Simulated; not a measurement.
# LiCrS2: structure and electronic properties, part 2 of 4

Aim: for LiCrS2, relax cell and atoms, compute bands, density of states and charges and locate the band edges and the effective masses.

DFT r2SCAN, scalar-relativistic, plane waves, PAW. Earlier steps stand in the parts before.

## Step 4: Variant: occupations.method methfessel_paxton, occupations.width 0.1

Input file input.yaml:

```yaml
crystal:
  lattice:
    - [3.4559983565, 0.0, 0.0]
    - [-1.7279991783, 2.9929823722, 0.0]
    - [0.0, 0.0, 6.02]
  atoms:
    - { symbol: Li, position: [0.0, 0.0, 0.5] }
    - { symbol: Cr, position: [0.0, 0.0, 0.0], spin: 3.04 }
    - { symbol: S, position: [0.3333333333, 0.6666666667, 0.2247] }
    - { symbol: S, position: [0.6666666667, 0.3333333333, 0.7753] }
basis:
  ecutwfc: 500
kpoints:
  mp_grid: { grid: [9, 9, 6] }
hamiltonian:
  xc: r2scan
scf:
  occupations: { method: methfessel_paxton, width: 0.1 }
output:
  forces: true
  eigenvalues: true
  stress: true
magnetization:
  spin_polarized: true
relax:
  adjacent_minimum: "off"
  f_tol: 0.005
  max_steps: 80
  cell: { stress_tol: 0.05 }
```

The run is started by

```sh
$ dft run input.yaml --threads 1 --pin off --max-ram 2560MiB --backend cpu --events-out ev --progress --plain --runs-dir out
```

Standard output:

```text
Warning: RAYON_NUM_THREADS=1 ignored (pool sized by the plan → 1); use --threads N
Engine: dft, x86_64-unknown-linux-gnu
Pseudopotentials: kind: paw
Pseudopotential: Li, paw, valence charge 3, recommended cutoff 500 eV (meta_gga), Li.paw
Pseudopotential: Cr, paw, valence charge 14, recommended cutoff 500 eV (meta_gga), Cr.paw
Pseudopotential: S, paw, valence charge 6, recommended cutoff 500 eV (meta_gga), S.paw
Functional definition: r2SCAN
  parameter k0 = 0.174
  parameter k1 = 0.065
  parameter a1 = 4.9479
  exchange = r2scan_x(k0 = k0, k1 = k1, a1 = a1)
  correlation = r2scan_c
Crystal: 4 atoms, lattice volume = 62.269 Å³
Basis set: ecut = 500 eV, 1581 PW (Γ), exchange–correlation on 108×108×180 points (64 copies of the dense FFT grid, shifted against one another)
Bands: 21, of which v1, the nominal top of the filled ones, is band 15 counted from 1 (14 counted from 0)
Symmetry: 12 space group operations
Space group: P-3m1 (ITA 164), of the structure as read, at distance tolerance 4.0e-5 Å
Magnetic group: BNS 164.85 (UNI 1315), of the structure as read, at distance tolerance 4.0e-5 Å
k-points: 62 of 486
Non-local potential: Li, projectors of the file, l = 0: 3, l = 1: 2, l = 2: 1
Non-local potential: Cr, projectors of the file, l = 0: 3, l = 1: 2, l = 2: 3, l = 3: 1
Non-local potential: S, projectors of the file, l = 0: 2, l = 1: 2, l = 2: 2
PAW form: soft (Blöchl's): semilocal exchange-correlation on the pseudo side does not see the compensation charge
PAW frozen core: Cr, regenerated for the run's functional (the file was generated under x = pbe(κ = 0.804, μ = 0.2195149727645171), c = pbe(β = 0.06672455060314922))
PAW frozen core: S, regenerated for the run's functional (the file was generated under x = pbe(κ = 0.804, μ = 0.2195149727645171), c = pbe(β = 0.06672455060314922))
PAW one-centre angular grid: Li, 302 points (default); XC on 327 of its mesh's 2665 points in the sphere
PAW one-centre angular grid: Cr, 590 points (default); XC on 160 Gauss nodes
PAW one-centre angular grid: S, 302 points (default); XC on 160 Gauss nodes
Initial density: superposition of atomic densities (chi_scale 0.1, normalization cell, long waves kept (reshape's long-wave potential 0.00 eV rms))
Starting moments: Σ|m| = 3.04 μB on 1 of 4 sites
Initial wavefunctions: pseudopotential atomic-orbital guess
Functional: x = r2scan, c = r2scan; τ floored in thin density (d = 2e-4 eV/Å³)
SCF iter   1: F=—  HF=-5404.095802 eV  |F-HF|=—  |Δ(HF+E_count)|=         —  Δρ=3.37e-2 (↑2.85e-2 ↓3.37e-2)  dr2=1.55e0  dr2_τ=2.24e-2  dr2_m=2.38e-1  M=3.000 μB ∫|m|=3.206 μB  β_m=1.00  ethr=3.10e-3  ⟨swp⟩=5.1  Hψ=11652  notcnv=0
Mixer restart at iter 1: flushing history
preconditioner: auto → Resta (q_TF=auto, 2.402 Å⁻¹)  ε∞=5.4  [insulator: Δε(μ)=0.623 eV  Ē_g=9.743 eV  σ=0.100 eV  W_gap=1.00  n_scr=22 (ndim 8)  ℏωp=20.5 eV  f_vac=0.000  D(μ)=0.00/eV (n_scr^D=0)  ε∞_Penn≈5.4]
spin=Collinear: Resta preconditioning applied to the charge; magnetization (m = ρ↑ − ρ↓) channel mixes plain (no charge-response kernel on spin).
SCF iter   2: F=—  HF=-5404.521419 eV  |F-HF|=—  |Δ(HF+E_count)|=   4.26e-1  Δρ=1.61e-2 (↑1.61e-2 ↓1.54e-2)  dr2=4.80e-1  dr2_τ=4.11e-3  dr2_m=1.33e-2  M=3.000 μB ∫|m|=3.238 μB  β_m=1.00  ethr=3.10e-3  ⟨swp⟩=2.1  Hψ=5974  notcnv=0  defer=235  κ⁻¹=1.0e0(r=1)
SCF iter   3: F=—  HF=-5404.583469 eV  |F-HF|=—  |Δ(HF+E_count)|=   6.21e-2  Δρ=9.32e-3 (↑8.64e-3 ↓9.32e-3)  dr2=1.10e-1  dr2_τ=2.60e-3  dr2_m=9.23e-4  M=3.000 μB ∫|m|=3.246 μB  β_m=1.00  ethr=1.66e-3  ⟨swp⟩=2.2  Hψ=4035  notcnv=0  defer=235  κ⁻¹=3.7e-2(r=2)
SCF iter   4: F=—  HF=-5404.647189 eV  |F-HF|=—  |Δ(HF+E_count)|=         —  Δρ=3.28e-3 (↑3.28e-3 ↓3.14e-3)  dr2=1.58e-2  dr2_τ=2.84e-4  dr2_m=3.81e-4  M=3.000 μB ∫|m|=3.277 μB  β_m=1.00  ethr=3.79e-4  ⟨swp⟩=2.0  Hψ=5035  notcnv=0  defer=237
Mixer restart at iter 4: flushing history
SCF iter   5: F=—  HF=-5404.649680 eV  |F-HF|=—  |Δ(HF+E_count)|=   2.49e-3  Δρ=2.39e-3 (↑2.39e-3 ↓2.35e-3)  dr2=9.77e-3  dr2_τ=1.56e-4  dr2_m=1.80e-5  M=3.000 μB ∫|m|=3.289 μB  β_m=1.00  ethr=5.44e-5  ⟨swp⟩=1.0  Hψ=2820  notcnv=0  defer=237  κ⁻¹=1.0e0(r=1)
SCF iter   6: F=—  HF=-5404.653108 eV  |F-HF|=—  |Δ(HF+E_count)|=   3.43e-3  Δρ=5.68e-4 (↑5.68e-4 ↓5.68e-4)  dr2=7.37e-4  dr2_τ=4.90e-6  dr2_m=3.95e-5  M=3.000 μB ∫|m|=3.304 μB  β_m=1.00  ethr=3.37e-5  ⟨swp⟩=2.5  Hψ=4712  notcnv=0  defer=237  κ⁻¹=3.2e-2(r=2)
SCF iter   7: F=—  HF=-5404.653374 eV  |F-HF|=—  |Δ(HF+E_count)|=   2.66e-4  Δρ=3.02e-4 (↑2.66e-4 ↓3.02e-4)  dr2=2.16e-4  dr2_τ=2.06e-6  dr2_m=4.57e-6  M=3.000 μB ∫|m|=3.300 μB  β_m=1.00  ethr=2.54e-6  ⟨swp⟩=2.7  Hψ=4528  notcnv=0  defer=237  κ⁻¹=5.4e-3(r=3)
SCF iter   8: F=—  HF=-5404.653407 eV  |F-HF|=—  |Δ(HF+E_count)|=         —  Δρ=1.66e-4 (↑1.66e-4 ↓1.59e-4)  dr2=7.05e-5  dr2_τ=6.80e-7  dr2_m=2.15e-7  M=3.000 μB ∫|m|=3.296 μB  β_m=1.20  ethr=7.45e-7  ⟨swp⟩=1.7  Hψ=3128  notcnv=0  defer=237
Mixer restart at iter 8: flushing history
iteration 8: the input's own smearing fills from here on; a Gaussian of 0.1 eV has filled iterations ahead of it
SCF iter   9: F=—  HF=-5404.653424 eV  |F-HF|=—  |Δ(HF+E_count)|=   1.68e-5  S|Δr|=    0.00e0  Δρ=1.27e-4 (↑1.27e-4 ↓1.26e-4)  dr2=4.22e-5  dr2_τ=4.13e-7  dr2_m=1.70e-8  M=3.000 μB ∫|m|=3.296 μB  β_m=1.20  ethr=2.43e-7  ⟨swp⟩=1.0  Hψ=2376  notcnv=0  defer=237  κ⁻¹=1.0e0(r=1)
SCF iter  10: F=—  HF=-5404.653450 eV  |F-HF|=—  |Δ(HF+E_count)|=   2.63e-5  S|Δr|=    0.00e0  Δρ=3.71e-5 (↑3.71e-5 ↓3.64e-5)  dr2=4.38e-6  dr2_τ=3.05e-8  dr2_m=4.78e-8  M=3.000 μB ∫|m|=3.296 μB  β_m=1.20  ethr=1.46e-7  ⟨swp⟩=2.5  Hψ=4223  notcnv=0  defer=237  κ⁻¹=2.3e-2(r=2)
SCF iter  11: F=—  HF=-5404.653452 eV  |F-HF|=—  |Δ(HF+E_count)|=   1.95e-6  S|Δr|=    0.00e0  Δρ=2.30e-5 (↑2.30e-5 ↓2.09e-5)  dr2=1.19e-6  dr2_τ=1.59e-8  dr2_m=1.25e-8  M=3.000 μB ∫|m|=3.296 μB  β_m=1.20  ethr=1.51e-8  ⟨swp⟩=2.0  Hψ=3368  notcnv=0  defer=237  κ⁻¹=8.1e-3(r=3)
SCF iter  12: F=—  HF=-5404.653453 eV  |F-HF|=—  |Δ(HF+E_count)|=   3.77e-7  S|Δr|=    0.00e0  Δρ=1.18e-5 (↑1.04e-5 ↓1.18e-5)  dr2=2.56e-7  dr2_τ=3.78e-9  dr2_m=1.12e-8  M=3.000 μB ∫|m|=3.296 μB  β_m=1.20  ethr=4.12e-9  ⟨swp⟩=2.3  Hψ=4018  notcnv=0  defer=237  κ⁻¹=4.4e-3(r=4)
SCF iter  13: F=-5404.653453 eV  HF=-5404.653453 eV  |F-HF|=1.41e-8  |Δ(HF+E_count)|=   7.64e-8  S|Δr|=    0.00e0  Δρ=5.06e-6 (↑5.06e-6 ↓3.44e-6)  dr2=3.28e-8  dr2_τ=7.18e-10  dr2_m=2.31e-9  M=3.000 μB ∫|m|=3.296 μB  ethr=3.45e-10  ⟨swp⟩=9.3  Hψ=11983  notcnv=0
SCF 1 converged in 13 iterations: F = -5404.653453 eV  dr2 = 3.28e-8
relax step   1: F+E_penalty+E_count = -5404.65345263 eV  Δ(F+E_penalty+E_count) = +0.000e0 eV  max|allowed force component| = 5.216e-2 eV/Å  Δτ_max = 0.0000 Å  P = +1.431 GPa  Ω = 62.269 Å³  (13 SCF iters, dr2 threshold 1.00e-7 eV, accepted)
[... 16 lines left out ...]
relax step   2: F+E_penalty+E_count = -5404.65995508 eV  Δ(F+E_penalty+E_count) = -6.502e-3 eV  max|allowed force component| = 1.180e-1 eV/Å  Δτ_max = 0.0187 Å  P = +0.046 GPa  Ω = 63.520 Å³  energy of the carried Pulay correction = -3.336e-4 eV  (7 SCF iters, dr2 threshold 4.00e-7 eV, accepted)
[... 11 lines left out ...]
relax step   3: F+E_penalty+E_count = -5404.66377290 eV  Δ(F+E_penalty+E_count) = -3.818e-3 eV  max|allowed force component| = 1.628e-2 eV/Å  Δτ_max = 0.0069 Å  P = +0.104 GPa  Ω = 63.374 Å³  energy of the carried Pulay correction = -2.948e-4 eV  (6 SCF iters, dr2 threshold 4.00e-7 eV, accepted)
[... 10 lines left out ...]
relax step   4: F+E_penalty+E_count = -5404.66379600 eV  Δ(F+E_penalty+E_count) = -2.310e-5 eV  max|allowed force component| = 1.961e-3 eV/Å  Δτ_max = 0.0006 Å  P = +0.020 GPa  Ω = 63.420 Å³  energy of the carried Pulay correction = -3.070e-4 eV  (5 SCF iters, dr2 threshold 5.82e-8 eV, accepted)
[... 13 lines left out ...]
relax step   5: F+E_penalty+E_count = -5404.66411555 eV  Δ(F+E_penalty+E_count) = -3.195e-4 eV  max|allowed force component| = 1.881e-3 eV/Å  Δτ_max = 0.0000 Å  P = +0.021 GPa  Ω = 63.420 Å³  stress off target by 2.28e-2 GPa  SCF on the basis re-selected at this cell (its energy is not comparable with the rows above)  (8 SCF iters)
basis re-selected at this cell: Δ(F+E_penalty+E_count) = -3.195e-4 eV, ΔP = +0.001 GPa vs the last step (what re-selecting the basis moved, of the pressure what is left beyond the Pulay correction that the steps carried, after the strain that the cell walked since its last selection, with what the two solves' SCF thresholds leave and, on support functions, any second-order correction that the steps lacked; it is no measure of the basis error at this ecutwfc). This SCF's stress stands 2.28e-2 GPa from its target on what of the cell is left free (relax.cell.stress_tol is 5.00e-2 GPa) and its largest allowed force component is 1.88e-3 eV/Å (relax.f_tol is 5.00e-3 eV/Å): within both
SCF converged after 8 iterations
Stability not checked: this state was not tested for a lower state beside it, because cold or Methfessel-Paxton smearing, or corrected tetrahedra, fill the levels in a way that the test cannot read (fill_not_monotonic; see scf.lower_state_search)
Magnetization: 3.0000 μB (16.0000 up, 13.0000 down)
Absolute magnetization: 3.3274 μB (∫|ρ↑−ρ↓|, with the PAW one-centre terms)
Spin contamination: 0.0579 ħ² per cell (⟨S²⟩ above its minimum at these occupations)
Per-site moments (μB) at R_I (Å): [(-0.0004940707857566812, 1.0781438911065357), (2.7759183300678716, 0.998305955070436), (-0.04645423487756044, 0.9983059550704364), (-0.046454234877560445, 0.998305955070436)]
Free energy (F): -5404.664116 eV
Harris-Foulkes:  -5404.664116 eV  (|F-HF|=1.16e-10)
Internal energy: -5404.664116 eV  (E = F + TS)
E sigma→0 (E₀):  -5404.664116 eV
Fermi energy:    8.136212 eV
Step filling:    the computed levels leave a gap of 1.6791 eV = 16.8 smearing widths at the electron count; against every level under it full and every level over it empty, smearing changes F+E_penalty+E_count by +1.14e-31 meV and its σ→0 estimate by -3.92e-30 meV
--- Per-component energies (eV) ---
  E_band       = -380.647286
  E_kinetic    = 578.611576
  E_local      = -2626.555726  (includes V_loc(G=0)·N_el)
  E_nonlocal   = 105.242113
  E_hartree    = 1109.987781
  E_xc         = -332.206845
  E_vxc        = -404.300837  (∫ρ·V_xc dr)
  E_paw        = -2445.925056  (= ΣΔE_a)
  E_vpaw       = -275.745657  (= ΣTr[D̂ρ^β])
  E_aug_tail   = 0.000124  (compensation charges beyond the density's cutoff)
  E_vtau       = 22.125475  (kinetic-family band-sum trace: ∫τ·v_τ [+ j·A + Jᵃ·Aᵃ] dr)
  E_ewald      = -1793.326223
  E_core_change = -0.491861  (= ΣΔE_core)
  E_smearing   = 0.000000  (= −TS)
  E_closure    = 0.000000  (closes the sum)
  Σ components = -5404.664116   (vs F -5404.664116, Δ=0.00e0)
--- Forces (eV/Å), atoms counted from 1 ---
  atom   1  Li     0.00000000     0.00000000     0.00000000
  atom   2  Cr     0.00000000    -0.00000000     0.00000000
  atom   3  S      0.00000000    -0.00000000     0.00188140
  atom   4  S      0.00000000     0.00000000    -0.00188140
  max |Σ_I F_I| component: 4.63e-18 eV/Å
--- Stress (GPa, compression-positive) ---
        0.022790       0.000000       0.000000
        0.000000       0.022790      -0.000000
       -0.000000      -0.000000       0.017229
  P = ⅓ Tr σ = 0.0209 GPa (0.209 kbar)
--- Band table (eV; the first three rows and the last of 124) ---
  k-point 0 ↑: bands = ["-68.1419", "-39.4583", "-38.3354", "-38.3113", "-38.3113", "-6.7941", "-5.2199", "1.8106", "4.1495", "4.1495", "5.8620", "5.8620", "6.1765", "6.8515", "7.1944", "7.1944", "10.0773", "10.0773", "13.1601", "13.6352", "16.1121"]
  k-point 1 ↑: bands = ["-68.1419", "-39.4584", "-38.3353", "-38.3113", "-38.3113", "-6.7560", "-5.2923", "2.0000", "4.1535", "4.1535", "5.8586", "5.8586", "5.9340", "6.7955", "7.1786", "7.1786", "10.1117", "10.1117", "13.1742", "14.0391", "16.1253"]
  k-point 2 ↑: bands = ["-68.1419", "-39.4584", "-38.3352", "-38.3113", "-38.3113", "-6.6685", "-5.4459", "2.4553", "4.1614", "4.1614", "5.3433", "5.8520", "5.8520", "6.7350", "7.1473", "7.1473", "10.1813", "10.1813", "13.4293", "14.5264", "16.1899"]
  k-point 61 ↓: bands = ["-64.3639", "-39.4563", "-34.5465", "-34.4978", "-34.4978", "-4.9629", "-4.9629", "2.9911", "2.9911", "3.0491", "4.2408", "5.3061", "5.3061", "10.2049", "10.6281", "10.6281", "11.1361", "11.1361", "14.2029", "14.2029", "15.9663"]
--- Relaxed structure (4 steps of the walk, 4 accepted, 1 SCFs on fresh bases) ---
  F+E_penalty+E_count = -5404.66411555 eV   max|allowed force component| = 1.881e-3 eV/Å   (the final SCF, on the basis selected at the relaxed cell)
  cell:  # Å, volume = 63.4196 Å³
    - [3.496136586972013, 2.9202872090711725e-11, -1.511350276677993e-33]
    - [-1.748068293511297, 3.027743099403385, -2.3468261560947933e-33]
    - [-1.1700531111214322e-33, -5.704008916716981e-33, 5.991230151714433]
  atoms:
    - { symbol: Li, position: [-1.1334809293346528e-33, 6.284002803130648e-35, 0.5] }
    - { symbol: Cr, position: [-5.499445121321496e-34, 2.597387825372544e-35, -9.00500143260386e-21] }
    - { symbol: S, position: [0.3333333333333333, 0.6666666666666667, 0.22285743824439222] }
    - { symbol: S, position: [0.6666666666666667, 0.33333333333333337, 0.777142561755608] }
```

Wall time 1.9 min (1 thread of Intel Xeon Platinum 8559C (Emerald Rapids), shared host); peak memory 0.74 GiB.

| run | ending | energy change | pressure (GPa) | gap (eV) | abs. moment (μB) | force (eV/Å) | cycles | time |
| --- | --- | --- | --- | --- | --- | --- | --- | --- |
| step 3 | converged | 0 | 0.0 | 1.68 | 3.33 | 0.00 | - | 2 min |
| variant | converged | 0.0 meV/atom (σ→0) | 0.0 | 1.68 | 3.33 | 0.00 | 39 | 1.9 min |

Changing the smearing leaves the energy as it was (0.0 meV/atom).

(Part 2 of 4 ends here.)
